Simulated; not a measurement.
The system is SnPt.

```
CELL_PARAMETERS angstrom
4.10140 0.00000 0.00000
-2.05070 3.55192 0.00000
0.00000 0.00000 5.44050
ATOMIC_POSITIONS crystal
Pt 0.00000 0.00000 0.50000
Pt 0.00000 0.00000 0.00000
Sn 0.66667 0.33333 0.75000
Sn 0.33333 0.66667 0.25000
```

Program: an electronic-structure code. Alike in all runs: task band structure; no spin polarisation; cell as given; cutoff (eV) 262; smearing fermi-dirac 0.05 eV; basis error allowed 0.002 eV/atom.

Order these runs on this cell by their pressure, lowest first.
A. level LDA; potentials or basis all-electron LAPW, scalar-relativistic; k mesh 8 × 8 × 5
B. level PBEsol; potentials or basis all-electron LAPW, scalar-relativistic; k mesh 6 × 6 × 4
C. level PBEsol; potentials or basis all-electron LAPW, non-relativistic; k mesh 8 × 8 × 5

A (-1.7 GPa), B (1.5 GPa), C (15.2 GPa).

Caveats: the k mesh is thin for a metal, which can move the energy by tens of meV per atom (some runs); relativity is left out, which matters for the heavier elements (some runs).

Not every run made on this cell is shown here.

Wall times with 4 atoms in the input: LDA band structure, 31 s; PBEsol band structure (2 runs), 34 s each. They ran on 2 threads of Arm Neoverse V2. This isn't a like-for-like benchmark. The hosts were shared, and the program was a development build.
